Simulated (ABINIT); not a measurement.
The system is PbO (Litharge).

```xyz
4
Lattice="3.9900 0.0000 0.0000 0.0000 3.9900 0.0000 0.0000 0.0000 5.0100" Properties=species:S:1:pos:R:3 pbc="T T T"
Pb    1.9950    0.0000    3.8076
Pb    0.0000    1.9950    1.2024
O     1.9950    1.9950    0.0000
O     0.0000    0.0000    0.0000
```

Base run:

```yaml
Program: ABINIT 10.8.3 (patched build)
Functional: PBE
Potentials_or_basis: SG15 NC PBE v1.2
Cutoff: 1143 eV
k_mesh: 7 × 7 × 6
Occupations: fermi-dirac, width 0.05 eV
Spin: no spin polarisation
```

Its results: band gap on the k mesh 1.40 eV, indirect (least direct gap 2.35 eV); pressure 3.2 GPa; largest force 0.023 eV/Å.

Task: The run is repeated on the same cell with these changes: potentials or basis from SG15 NC PBE v1.2 to JTH PAW PBE v2.0 sp; cutoff from 1143 eV to 626 eV; valence electrons from 40 to 20. What comes out?

Result: Band gap on the k mesh 1.37 eV, indirect (least direct gap 2.23 eV); pressure 5.1 GPa; largest force 0.314 eV/Å.

Caveats: spin-orbit coupling is left out, which as a rule narrows the gap of such compounds by several tenths of an eV; an odd mesh through Γ misses points on the zone boundary, where band edges often lie; this set keeps more shells in the core, which shifts pressures and gaps (some runs).

Run times: of two timed runs behind this (PBE single point; inputs of 4 atoms), the shorter took 1.7 min of wall time and the longer 4.9 min, on one thread of Arm Neoverse V1. Launch command: `abinit run.abi > log 2>&1`. The hosts were shared with other jobs.
